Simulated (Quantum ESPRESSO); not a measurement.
# TePb (Fm-3m) in Quantum ESPRESSO: settings compared, part 2 of 2

Quantum ESPRESSO 7.5. The steps go on from the part before.

### Step 4. Single point, LDA, 32.38 Å³/atom

Input file pw.in:

```
&CONTROL
  calculation = 'scf'
  prefix = 'pwscf'
  outdir = './tmp'
  pseudo_dir = './pseudo'
  tprnfor = .true.
  tstress = .true.
  disk_io = 'nowf'
/
&SYSTEM
  ibrav = 0
  nat = 2
  ntyp = 2
  ecutwfc = 80
  nbnd = 22
  occupations = 'smearing'
  smearing = 'fd'
  degauss = 0.00367493
/
&ELECTRONS
  conv_thr = 4d-10
  electron_maxstep = 120
  mixing_beta = 0.5
/
ATOMIC_SPECIES
Pb   207.2000 Pb.upf
Te   127.6000 Te.upf
CELL_PARAMETERS angstrom
   0.0000000000    3.1873324849    3.1873324849
   3.1873324849    0.0000000000    3.1873324849
   3.1873324849    3.1873324849    0.0000000000
ATOMIC_POSITIONS crystal
Pb     0.0000000000    0.0000000000    0.0000000000
Te     0.5000000000    0.5000000000    0.5000000000
K_POINTS automatic
7 7 7 0 0 0
```

Command:

```console
> OMP_NUM_THREADS=1 pw.x -in pw.in > pw.out
```

Hardware: 1 thread of Intel Xeon Platinum 8375C at 2.90GHz (Ice Lake), shared host.

The run converged. Its results:

```
Free energy : -4759.8228 eV
Pressure    : 0.1 GPa
```

Caveat: this odd mesh misses L, where the gap lies, so gap, dielectric constants and Born charges aren't listed.

### Step 5. Single point, LDA, 33.05 Å³/atom

Edit pw.in of step 4 so:

```diff
@@ -28,5 +28,5 @@
 CELL_PARAMETERS angstrom
-   0.0000000000    3.1873324849    3.1873324849
-   3.1873324849    0.0000000000    3.1873324849
-   3.1873324849    3.1873324849    0.0000000000
+   0.0000000000    3.2093147829    3.2093147829
+   3.2093147829    0.0000000000    3.2093147829
+   3.2093147829    3.2093147829    0.0000000000
 ATOMIC_POSITIONS crystal
```

Command:

```console
> OMP_NUM_THREADS=1 pw.x -in pw.in > pw.out
```

It converged, with:

| Quantity | Value |
| --- | --- |
| Free energy | -4759.8195 eV |
| Pressure | -0.9 GPa |

Caveat: this odd mesh misses L, where the gap lies, so gap, dielectric constants and Born charges aren't listed.

### Step 6. Single point, LDA, 33.73 Å³/atom

Edit pw.in of step 5 so:

```diff
@@ -28,5 +28,5 @@
 CELL_PARAMETERS angstrom
-   0.0000000000    3.2093147829    3.2093147829
-   3.2093147829    0.0000000000    3.2093147829
-   3.2093147829    3.2093147829    0.0000000000
+   0.0000000000    3.2310000000    3.2310000000
+   3.2310000000    0.0000000000    3.2310000000
+   3.2310000000    3.2310000000    0.0000000000
 ATOMIC_POSITIONS crystal
```

Potentials or basis: PseudoDojo 0.4.1 SR LDA standard.

Command:

```console
> OMP_NUM_THREADS=1 pw.x -in pw.in > pw.out
```

Hardware: 1 thread of Intel Xeon Platinum 8375C at 2.90GHz (Ice Lake), shared host.

The run converged. Its results:

| Property | Result |
| --- | --- |
| Free energy | -4759.8086 eV |
| Pressure | -1.7 GPa |

Caveat: this odd mesh misses L, where the gap lies, so gap, dielectric constants and Born charges aren't listed.

### Step 7. Single point, LDA, 34.40 Å³/atom

Edit pw.in of step 6 so:

```diff
@@ -28,5 +28,5 @@
 CELL_PARAMETERS angstrom
-   0.0000000000    3.2310000000    3.2310000000
-   3.2310000000    0.0000000000    3.2310000000
-   3.2310000000    3.2310000000    0.0000000000
+   0.0000000000    3.2523979746    3.2523979746
+   3.2523979746    0.0000000000    3.2523979746
+   3.2523979746    3.2523979746    0.0000000000
 ATOMIC_POSITIONS crystal
```

Command:

```console
> OMP_NUM_THREADS=1 pw.x -in pw.in > pw.out
```

Hardware: 1 thread of Intel Xeon Platinum 8375C at 2.90GHz (Ice Lake), shared host.

It converged, with:

```yaml
Free_energy: -4759.7907 eV
Pressure: -2.5 GPa
```

Caveat: this odd mesh misses L, where the gap lies, so gap, dielectric constants and Born charges aren't listed.

### Step 8. Single point, LDA, 35.08 Å³/atom

Edit pw.in of step 7 so:

```diff
@@ -28,5 +28,5 @@
 CELL_PARAMETERS angstrom
-   0.0000000000    3.2523979746    3.2523979746
-   3.2523979746    0.0000000000    3.2523979746
-   3.2523979746    3.2523979746    0.0000000000
+   0.0000000000    3.2735180337    3.2735180337
+   3.2735180337    0.0000000000    3.2735180337
+   3.2735180337    3.2735180337    0.0000000000
 ATOMIC_POSITIONS crystal
```

Command:

```console
> OMP_NUM_THREADS=1 pw.x -in pw.in > pw.out
```

Results (log left out):

```
Free energy : -4759.7668 eV
Pressure    : -3.2 GPa
```

Caveat: this odd mesh misses L, where the gap lies, so gap, dielectric constants and Born charges aren't listed.

### Step 9. Single point, LDA, 35.75 Å³/atom

Edit pw.in of step 8 so:

```diff
@@ -28,5 +28,5 @@
 CELL_PARAMETERS angstrom
-   0.0000000000    3.2735180337    3.2735180337
-   3.2735180337    0.0000000000    3.2735180337
-   3.2735180337    3.2735180337    0.0000000000
+   0.0000000000    3.2943690292    3.2943690292
+   3.2943690292    0.0000000000    3.2943690292
+   3.2943690292    3.2943690292    0.0000000000
 ATOMIC_POSITIONS crystal
```

Potentials or basis: PseudoDojo 0.4.1 SR LDA standard.

Command:

```console
> OMP_NUM_THREADS=1 pw.x -in pw.in > pw.out
```

It converged, with:

```yaml
Free_energy: -4759.7373 eV
Pressure: -3.8 GPa
```

Caveat: this odd mesh misses L, where the gap lies, so gap, dielectric constants and Born charges aren't listed.

### Step 10. Equation of state, LDA

This step only gathers the single runs of the series.

Results:

```yaml
Equilibrium_volume: 32.45 Å³/atom
Bulk_modulus: 49 GPa
Pressure_derivative_of_the_bulk_modulus: 4.5
```

Energy against volume, from the lowest point:
| volume (Å³/atom) | energy (meV/atom) |
| --- | --- |
| 31.706 | 2.71 |
| 32.380 | 0.00 |
| 33.055 | 1.62 |
| 33.730 | 7.10 |
| 34.404 | 16.02 |
| 35.079 | 28.01 |
| 35.753 | 42.72 |

Caveat: this odd mesh misses L, where the gap lies, so gap, dielectric constants and Born charges aren't listed. Zero-point motion and thermal expansion aren't in these numbers.

### Step 11. Against experiment

Step 2. Against the measured gap of TePb, 0.19 eV (direct; 4.2 K; a printed reference work, monograph), the calculated 1.12 eV is off by +0.93 eV. Spin-orbit coupling on Pb, Te is left out. The value is that of r2SCAN, without temperature or zero-point motion.
